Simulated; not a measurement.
Input of a run:

File input.yaml:

```yaml
crystal:
  lattice:
    - [0.0, 2.861, 2.861]
    - [2.861, 0.0, 2.861]
    - [2.861, 2.861, 0.0]
  atoms:
    - { symbol: Mn, position: [0.75, 0.75, 0.75], spin: 4.0 }
    - { symbol: Mn, position: [0.25, 0.25, 0.25], spin: 4.0 }
    - { symbol: Mn, position: [0.5, 0.5, 0.5], spin: 4.0 }
    - { symbol: Si, position: [0.0, 0.0, 0.0] }
hamiltonian:
  xc: revpbe
  pseudopotentials: { kind: paw }
magnetization:
  spin_polarized: true
kpoints:
  mp_grid: { grid: [8, 8, 8] }
scf:
  occupations: { method: fermi_dirac, width: 0.05 }
output:
  forces: true
  stress: true
relax:
  f_tol: 0.01
  max_steps: 40
  cell: { stress_tol: 0.05 }
```

Potentials or basis: built-in PAW.

Run with:

```bash
$ dft run input.yaml --threads 2 --pin off --max-ram 5632MiB --backend cpu --events-out ev --progress --plain --runs-dir out
```

Question: Predict the relaxed cell.

Answer: a = 4.014 Å, b = 4.014 Å, c = 4.014 Å, α = 60.00°, β = 60.00°, γ = 60.00°.

Question: Predict the space group after relaxing (to 0.05 Å).

Answer: Fm-3m (No. 225).

Question: What does it give for the relaxed volume?

Answer: 11.44 Å³/atom.

Final structure:
```
Mn Si
1.0
     0.00000    2.83853    2.83853
     2.83853    0.00000    2.83853
     2.83853    2.83853    0.00000
Mn Si
3 1
Direct
  0.75000 0.75000 0.75000
  0.25000 0.25000 0.25000
  0.50000 0.50000 0.50000
  0.00000 0.00000 0.00000
```

Caveat: the PAW data sets come from PBE, with cores solved anew for the run's functional, which leaves a small shift of forces and pressure; the starting moments weren't kept.

Time and hardware: the revPBE cell relaxation behind this (4 atoms in its input) took 9.6 s of wall time on 2 threads of Intel Xeon 6975P-C (Granite Rapids), with a peak memory of 0.47 GiB. The host was shared with other jobs. The program was a development build.
